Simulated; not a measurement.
Method: DFT PBEsol, scalar-relativistic, plane waves, PAW.

Settings: cutoff 420 eV, Γ-centred mesh 12×12×12 on the computed 2-atom cell, Gaussian smearing of 0.05 eV; no spin polarisation.

Structure with the computed forces (eV/Å) in the last three columns:

```xyz
2
Lattice="0.0032 2.5328 2.5764 2.5602 0.0054 2.5742 2.5741 2.5445 -0.0085" Properties=species:S:1:pos:R:3:forces:R:3 pbc="T T T" pressure_GPa=-18.21
Y    -0.0113   -0.0137   -0.1042   -0.0020    0.0090    0.1600
N     2.5801    2.5551    2.6752    0.0020   -0.0090   -0.1600
```

Stress tensor (GPa, compression positive):

```
-19.58  -0.76   0.49
 -0.76 -18.59   0.32
  0.49   0.32 -16.46
```

The PBEsol single point behind this (2 atoms in its input) took 26 s (wall time) on one thread (processor not recorded). The program was a development build.
